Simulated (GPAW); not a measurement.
# Fe3Ge (Pm-3m) in GPAW: a series of runs

One crystal, Fe3Ge, is run at these levels: PBEsol; tasks: band structure.

Program: GPAW 26.7.0. These are calculated values, not measurements. Logs are shortened: lines on timing, memory, paths and dates and some standing lists are left out, and cuts for length are marked. The log counts tension as positive stress, the text compression.

## Step 1: The structure

The structure is cubic, space group Pm-3m (No. 221). Conventional cell: a = 3.661 Å, b = 3.661 Å, c = 3.661 Å, α = 90.00°, β = 90.00°, γ = 90.00°. Ge (site symmetry m-3m) is surrounded by 12 Fe at 2.59 Å. Fe (site symmetry 4/mmm) is surrounded by 4 Ge at 2.59 Å and 8 Fe at 2.59 Å.

The cell comes from a database or a generator and needn't be the stable form of this composition.

## Step 2: Band structure, PBEsol, collinear spin, ferromagnetic start

The input, run.py:

```python
from ase import Atoms
from ase.dft.bandgap import bandgap
from ase.io import write
from ase.units import GPa
from gpaw import GPAW, PW, setup_paths

setup_paths.insert(0, '.')

atoms = Atoms(['Ge', 'Fe', 'Fe', 'Fe'],
              cell=[[3.66050052, 0.0, 0.0],
                    [0.0, 3.66050052, 0.0],
                    [0.0, 0.0, 3.66050052]],
              scaled_positions=[[0.0, 0.0, 0.0],
                                [0.5, 0.0, 0.5],
                                [0.5, 0.5, 0.0],
                                [0.0, 0.5, 0.5]],
              pbc=True)
atoms.set_initial_magnetic_moments([0.0, 3.0, 3.0, 3.0])

calc = GPAW(mode=PW(600),
            xc='PBEsol',
            kpts={'size': (7, 7, 7), 'gamma': True},
            occupations={'name': 'fermi-dirac', 'width': 0.05},
            nbands=30,
            convergence={'density': 1e-05, 'energy': 1e-05},
            maxiter=150,
            txt='gpaw.txt')
atoms.calc = calc
energy = atoms.get_potential_energy()
forces = atoms.get_forces()
stress = atoms.get_stress()
calc.write('gs.gpw')
write('result.traj', atoms)
print(f'Energy: {energy:.6f} eV')
print('Forces (eV/A):')
print(forces.round(4))
print('Stress (GPa):', (stress / GPa).round(3))
print('Moments:', calc.get_magnetic_moments().round(3))
print('Fermi level:', round(calc.get_fermi_level(), 4), 'eV')
print(f'Gap: {bandgap(calc)[0]:.4f} eV, direct: {bandgap(calc, direct=True)[0]:.4f} eV')

path = atoms.cell.bandpath('GXMGRX,MR', npoints=60, eps=1e-4)
bs_calc = calc.fixed_density(kpts=path, symmetry='off', nbands=44,
                             convergence={'bands': 'CBM+6.0', 'eigenstates': 1e-6}, txt='bands.txt')
bs = bs_calc.band_structure()
bs.write('bs.json')
print(f'Gap on the path: {bandgap(bs_calc)[0]:.4f} eV')
```

Potentials or basis: PAW data sets generated in the run's folder for this functional, pw.

Started as:

```console
> gpaw-setup -f PBEsol Fe Ge
> OMP_NUM_THREADS=1 python run.py
```

gpaw.txt:

```text
__  _  _
 | _ |_)|_||  |
 |__||  | ||/\| - 26.7.0

Input parameters:
  mode=PW(ecut=600.0),
  convergence={'density': 1e-05, 'energy': 1e-05},
  kpts=MonkhorstPack(size=(7, 7, 7), gamma=True),
  maxiter=150,
  nbands=30,
  occupations=Occupations(name='fermi-dirac', width=0.05),
  xc=XC(name='PBEsol')

Diagonalizing LCAO Hamiltonian
Converting LCAO to pw mode
   .--------.
  /|        |
 * |        |
 |Fe        |
 | .-Fe-----.
 |/    Fe  /
 Ge-------*

Atoms  # Å, Bohr magnetons
|   | symbol |        x |        y |        z |    initial magnetic moments |
|---|--------|----------|----------|----------|-----------------------------|
| 0 |     Ge | 0.000000 | 0.000000 | 0.000000 | ( 0.0000,  0.0000,  0.0000) |
| 1 |     Fe | 1.830250 | 0.000000 | 1.830250 | ( 0.0000,  0.0000,  3.0000) |
| 2 |     Fe | 1.830250 | 1.830250 | 0.000000 | ( 0.0000,  0.0000,  3.0000) |
| 3 |     Fe | 0.000000 | 1.830250 | 1.830250 | ( 0.0000,  0.0000,  3.0000) |

Unit cell  # Å
| periodic |        x |        y |        z |  lengths |    angles |
|----------|----------|----------|----------|----------|-----------|
|      yes | 3.660501 | 0.000000 | 0.000000 | 3.660501 | 90.000000 |
|      yes | 0.000000 | 3.660501 | 0.000000 | 3.660501 | 90.000000 |
|      yes | 0.000000 | 0.000000 | 3.660501 | 3.660501 | 90.000000 |

Number of symmetries: 48
Symmetry operations  # r_c * U_cc + t_c -> r_c
|    | kind |            matrix            |
|----|------|------------------------------|
|  0 |  E   |  1, 0, 0,  0, 1, 0,  0, 0, 1 |
|  1 |  σ   |  1, 0, 0,  0, 1, 0,  0, 0,-1 |
|  2 |  σ   |  1, 0, 0,  0, 0, 1,  0, 1, 0 |
|  3 |  C4  |  1, 0, 0,  0, 0, 1,  0,-1, 0 |
|  4 |  C4  |  1, 0, 0,  0, 0,-1,  0, 1, 0 |
|  5 |  σ   |  1, 0, 0,  0, 0,-1,  0,-1, 0 |
|  6 |  σ   |  1, 0, 0,  0,-1, 0,  0, 0, 1 |
|  7 |  C2  |  1, 0, 0,  0,-1, 0,  0, 0,-1 |
|  8 |  σ   |  0, 1, 0,  1, 0, 0,  0, 0, 1 |
|  9 |  C2  |  0, 1, 0,  1, 0, 0,  0, 0,-1 |
| 10 |  C3  |  0, 1, 0,  0, 0, 1,  1, 0, 0 |
| 11 |  S6  |  0, 1, 0,  0, 0, 1, -1, 0, 0 |
| 12 |  S6  |  0, 1, 0,  0, 0,-1,  1, 0, 0 |
| 13 |  C3  |  0, 1, 0,  0, 0,-1, -1, 0, 0 |
| 14 |  C4  |  0, 1, 0, -1, 0, 0,  0, 0, 1 |
| 15 |  S4  |  0, 1, 0, -1, 0, 0,  0, 0,-1 |
| 16 |  C3  |  0, 0, 1,  1, 0, 0,  0, 1, 0 |
| 17 |  S6  |  0, 0, 1,  1, 0, 0,  0,-1, 0 |
| 18 |  σ   |  0, 0, 1,  0, 1, 0,  1, 0, 0 |
| 19 |  C4  |  0, 0, 1,  0, 1, 0, -1, 0, 0 |
| 20 |  C2  |  0, 0, 1,  0,-1, 0,  1, 0, 0 |
| 21 |  S4  |  0, 0, 1,  0,-1, 0, -1, 0, 0 |
| 22 |  S6  |  0, 0, 1, -1, 0, 0,  0, 1, 0 |
| 23 |  C3  |  0, 0, 1, -1, 0, 0,  0,-1, 0 |
| 24 |  S6  |  0, 0,-1,  1, 0, 0,  0, 1, 0 |
| 25 |  C3  |  0, 0,-1,  1, 0, 0,  0,-1, 0 |
| 26 |  C4  |  0, 0,-1,  0, 1, 0,  1, 0, 0 |
| 27 |  σ   |  0, 0,-1,  0, 1, 0, -1, 0, 0 |
| 28 |  S4  |  0, 0,-1,  0,-1, 0,  1, 0, 0 |
| 29 |  C2  |  0, 0,-1,  0,-1, 0, -1, 0, 0 |
| 30 |  C3  |  0, 0,-1, -1, 0, 0,  0, 1, 0 |
| 31 |  S6  |  0, 0,-1, -1, 0, 0,  0,-1, 0 |
[... 115 lines left out ...]
eigensolver:
  PPCG
  Converge bands: occupied
  niter=2

density mixing:
  MSR1-Mixer
  Pratt-step length: 0.05
  Maximum mixing coefficient: 0.75
  Old densities: 10
  SVD Regularization: 0.005
  Good broyden scale: 1.0
  Trust region scale: 1.0
  Backstep threshold: 4.0
  History deletion threshold: 6.0
  Fourier metric: weight=20.0, sigma=0.015

occupation numbers:
  Fermi-Dirac:
    width: 0.0500  # eV

poisson solver:
  ecut: 4800.0  # eV

xc functional:
  name: PBEsol with 2 nearest neighbor stencil

convergence criteria:
- Maximum integral of absolute [dens]ity change: 1e-05 electrons / valence electron
- Maximum [total energy] change in last 3 cyles: 1e-05 eV / valence electron
- Maximum integral of absolute [eigenst]ate change: 4e-08 eV^2 / valence electron
maximum number of iterations: 150

SCF iterations
|iter     | |      energy | eigst |  dens |  magmom |
|---------|-|-------------|-------|-------|---------|
|iter:   1| |  -34.180589 | +0.44 |       |  +9.0160|
|iter:   2| |  -34.183968 | -1.56 | -0.94 |  +8.9196|
|iter:   3| |  -34.453494 | -1.73 | -0.97 |  +7.7250|
|iter:   4| |  -34.389316 | -2.29 | -1.19 |  +7.3153|
|iter:   5| |  -34.417576 | -3.51 | -1.61 |  +6.9480|
|iter:   6| |  -34.431210 | -3.46 | -1.81 |  +6.4118|
|iter:   7| |  -34.433434 | -4.15 | -2.08 |  +6.4007|
|iter:   8| |  -34.433628 | -4.97 | -2.65 |  +6.3950|
|iter:   9| |  -34.433632c| -6.44 | -3.34 |  +6.4025|
|iter:  10| |  -34.433630c| -7.05 | -3.82 |  +6.4045|
|iter:  11| |  -34.433628c| -7.88c| -4.74 |  +6.4049|
|iter:  12| |  -34.433628c| -8.60c| -5.34c|  +6.4048|

Converged in 12 steps
Energy contributions relative to reference atoms: (reference = -160817.208739)

Energy contributions:
  Kinetic:          32.692022
  Coulomb:         -26.435283
  Zero:              0.156024
  External:          0.000000
  Xc:              -40.832560
  Entropy:          -0.027660
  Spinorbit:         0.000000
  ----------------------------
  Free energy:     -34.447458
  Extrapolated:    -34.433628

dipole moment: (-20.849748, -20.849748, -20.849748)  # |e|*Ang

Total magnetic moment: (0.000000, 0.000000, 6.404812)

Local magnetic moments
|        x |        y |         z |
|----------|----------|-----------|
| 0.000000 | 0.000000 | -0.078299 |  # Ge   0
| 0.000000 | 0.000000 |  2.159602 |  # Fe   1
| 0.000000 | 0.000000 |  2.159602 |  # Fe   2
| 0.000000 | 0.000000 |  2.159602 |  # Fe   3

Fermi level: 10.635
Eigenvalues  # (at kpt = [0.000, 0.000, 0.000])
| band index |      eig [eV] | occ [0-1] |      eig [eV] | occ [0-1] |
|------------|---------------|-----------|---------------|-----------|
|          0 |        -1.605 |     1.000 |        -1.551 |     1.000 |
|        ... |               |           |               |           |
|          7 |         8.494 |     1.000 |         9.401 |     1.000 |
|          8 |         8.494 |     1.000 |         9.401 |     1.000 |
|          9 |         8.494 |     1.000 |         9.401 |     1.000 |
|         10 |         9.227 |     1.000 |        10.802 |     0.034 |
|         11 |         9.227 |     1.000 |        10.802 |     0.034 |
|         12 |         9.355 |     1.000 |        10.802 |     0.034 |
|         13 |         9.355 |     1.000 |        11.922 |     0.000 |
|         14 |         9.355 |     1.000 |        11.922 |     0.000 |
|         15 |         9.941 |     1.000 |        12.083 |     0.000 |
|         16 |        10.301 |     0.999 |        12.371 |     0.000 |
|         17 |        10.301 |     0.999 |        12.371 |     0.000 |
|         18 |        10.301 |     0.999 |        12.371 |     0.000 |
|         19 |        13.589 |     0.000 |        14.716 |     0.000 |
|         20 |        17.158 |     0.000 |        18.278 |     0.000 |
|         21 |        17.158 |     0.000 |        18.278 |     0.000 |
|        ... |               |           |               |           |
|         29 |        25.441 |     0.000 |        26.030 |     0.000 |

No gap
No difference between direct/indirect transitions

Forces  # eV/Ang
|        x |        y |        z |
|----------|----------|----------|
|  0.00000 |  0.00000 |  0.00000 |  # Ge   0
| -0.00000 |  0.00000 |  0.00000 |  # Fe   1
| -0.00000 | -0.00000 |  0.00000 |  # Fe   2
|  0.00000 | -0.00000 | -0.00000 |  # Fe   3

Stress tensor  # eV/Ang^3
|        x |        y |        z |
|----------|----------|----------|
| 0.061815 | 0.000000 | 0.000000 |
| 0.000000 | 0.061815 | 0.000000 |
| 0.000000 | 0.000000 | 0.061815 |

# Writing to gs.gpw (mode='')
```

stdout:

```text
Energy: -34.433628 eV
Forces (eV/A):
[[ 0.  0.  0.]
 [-0.  0.  0.]
 [-0. -0.  0.]
 [ 0. -0. -0.]]
Stress (GPa): [9.904 9.904 9.904 0.    0.    0.   ]
Moments: [-0.078  2.16   2.16   2.16 ]
Fermi level: 10.6349 eV
Gap: 0.0000 eV, direct: 0.0000 eV
Gap on the path: 0.0000 eV
```

It took 2.7 min on 1 thread of Arm Neoverse V1, shared host; peak memory 0.38 GiB.

Results:

```
Free energy             : -34.4475 eV
Pressure                : -9.9 GPa
Band gap along the path : none (metal or under the smearing width)
Net moment              : 6.40 μB per cell
Site moments            : Ge -0.08; Fe +2.16 μB
```

Levels at the corners of the path, in eV from the Fermi level:
Spin up:
```
point  band 15  band 16  band 17  band 18  band 19  band 20
    Γ    -1.28    -0.69    -0.33    -0.33    -0.33     2.95
    X    -1.73    -1.26    -0.33     3.02     3.02     3.71
    M    -1.81    -1.63    -1.39     0.25     0.25     4.93
    Γ    -1.28    -0.69    -0.33    -0.33    -0.33     2.95
    R    -1.88    -0.77    -0.59    -0.59    -0.59    -0.12
    X    -1.73    -1.26    -0.33     3.02     3.02     3.71
    M    -1.81    -1.63    -1.39     0.25     0.25     4.93
    R    -1.88    -0.77    -0.59    -0.59    -0.59    -0.12
```
Spin down:
| point | band 7 | band 8 | band 9 | band 10 | band 11 | band 12 | band 13 | band 14 | band 15 | band 16 |
| --- | --- | --- | --- | --- | --- | --- | --- | --- | --- | --- |
| Γ | -2.43 | -1.23 | -1.23 | -1.23 | 0.17 | 0.17 | 0.17 | 1.29 | 1.29 | 1.45 |
| X | -1.77 | -1.07 | -1.07 | -0.65 | -0.35 | 0.16 | 0.16 | 0.34 | 0.37 | 1.34 |
| M | -1.59 | -1.59 | -0.91 | -0.91 | -0.09 | 0.16 | 0.16 | 0.18 | 0.54 | 0.60 |
| Γ | -2.43 | -1.23 | -1.23 | -1.23 | 0.17 | 0.17 | 0.17 | 1.29 | 1.29 | 1.45 |
| R | -3.42 | -0.91 | -0.91 | -0.91 | -0.55 | 0.30 | 0.30 | 0.30 | 0.60 | 0.60 |
| X | -1.77 | -1.07 | -1.07 | -0.65 | -0.35 | 0.16 | 0.16 | 0.34 | 0.37 | 1.34 |
| M | -1.59 | -1.59 | -0.91 | -0.91 | -0.09 | 0.16 | 0.16 | 0.18 | 0.54 | 0.60 |
| R | -3.42 | -0.91 | -0.91 | -0.91 | -0.55 | 0.30 | 0.30 | 0.30 | 0.60 | 0.60 |

[end of part 1 of 2]
